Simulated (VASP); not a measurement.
The system is Te2Pd.

```
Te Pd
1.0
     4.03650    0.00000    0.00000
    -2.01825    3.49571    0.00000
     0.00000    0.00000    5.12620
Te Pd
2 1
Cartesian
  0.0000 2.3305 1.2815
  2.0183 1.1652 3.8446
  0.0000 0.0000 0.0000
```

- Program: VASP 6.6.1
- Task: relaxation of cell and atoms
- Functional: rev-vdW-DF2
- Potentials or basis: VASP PAW PBE potentials, release 64 (Te, Pd)
- Cutoff: 600 eV
- k mesh: 12 × 12 × 7
- Occupations: methfessel-paxton, width 0.1 eV
- Spin: no spin polarisation

At the start: pressure 5.4 GPa; volume 24.11 Å³/atom.

Q: How do energy, volume and symmetry change on relaxing?

A: Over 11 steps the energy falls by 37.2 meV/atom and the volume is 24.71 Å³/atom (+2.5 %); space group P-3m1 (No. 164, to 0.05 Å).

The path:
```
step  energy change (eV)  largest force (eV/Å)  pressure (GPa)  volume (Å³)
   1              0.0000                1.0058            5.43        72.33
   2              0.0138                0.2403           -5.52        81.23
   3             -0.0859                0.3248           -0.66        76.36
   4             -0.0859                0.3363           -0.54        76.28
   5             -0.0975                0.2591           -0.40        75.72
   6             -0.1104                0.0467            0.12        74.36
   7             -0.1104                0.0357            0.15        74.28
   8             -0.1110                0.0229           -0.33        74.54
   9             -0.1110                0.0126           -0.23        74.49
  10             -0.1116                0.0091           -0.08        74.24
  11             -0.1117                0.0078           -0.03        74.12
```

Final structure:
```
Te Pd
1.0
     4.07311    0.00000    0.00000
    -2.03655    3.52741    0.00000
     0.00000    0.00000    5.15856
Te Pd
2 1
Direct
  0.33333 0.66667 0.26693
  0.66667 0.33333 0.73307
  0.00000 0.00000 0.00000
```

Caveat: the PAW data sets were made with another functional, which shifts forces and pressure a little.

The rev-vdW-DF2 cell relaxation behind this (3 atoms in its input) needed 9.2 min of wall time on one MPI rank of Intel Xeon 6975P-C (Granite Rapids). The command was `mpirun -np 1 vasp_std > vasp.out`. The host was shared with other jobs.
